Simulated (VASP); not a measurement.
Wanted: the native input for a VASP 6.6.1 run.

* Task: single point
* Functional: PBE
* Potentials or basis: VASP PAW PBE potentials, release 64 (Ni, Fe)
* Cutoff: 520 eV
* k mesh: 10 × 10 × 8
* Occupations: gaussian, width 0.012 eV
* Spin: collinear spin, ferromagnetic start
* Starting moments: [1.0, 3.0] μB
* Further INCAR settings: ALGO = Normal; EDIFF = 1e-06

The structure of FeNi (Tetrataenite) lies in POSCAR:

```
FeNi
1.0
    2.5330000000      0.0000000000      0.0000000000
    0.0000000000      2.5330000000      0.0000000000
    0.0000000000      0.0000000000      3.5820000000
Ni Fe
1 1
Direct
    0.5000000000      0.5000000000      0.5000000000
    0.0000000000      0.0000000000      0.0000000000
```

These files were run (other wordings do the same):

INCAR

```
ALGO     = Normal         # electronic algorithm
EDIFF    = 1E-6           # SCF threshold, eV
ENCUT    = 520            # plane-wave cutoff, eV
GGA      = PE             # functional
ISIF     = 2              # what is computed and relaxed
ISMEAR   = 0              # smearing method
ISPIN    = 2              # spin polarisation
LASPH    = T              # aspherical terms in the spheres
LCHARG   = F              # write CHGCAR
LMAXMIX  = 4              # l up to which the mixer works
LORBIT   = 11             # projections on sites
LREAL    = F              # projectors in reciprocal space
LWAVE    = F              # write WAVECAR
MAGMOM   = 1 3            # initial moments
NELM     = 100            # most SCF steps
PREC     = Accurate       # precision mode
SIGMA    = 0.012          # smearing width, eV
```

KPOINTS

```
k-points
0
Gamma
  10 10 8
```

Potentials or basis: VASP PAW PBE potentials, release 64 (Ni, Fe).

Launch:

```console
$ cat potpaw_PBE.64/Ni/POTCAR potpaw_PBE.64/Fe/POTCAR > POTCAR
$ mpirun -np 1 vasp_std > vasp.out
```

Results of the run:

- Pressure: -2.6 GPa
- Band gap on the k mesh: none (metal or under the smearing width)
- Net moment: 3.29 μB per cell
- Site moments: Ni +0.63; Fe +2.68 μB
- Valence electrons inside the program's atomic spheres: Ni 9.33; Fe 7.12

Wall time 40 s on 1 thread of Intel(R) Xeon(R) Platinum 8488C (Sapphire Rapids), on a shared host, peak memory 0.18 GiB.
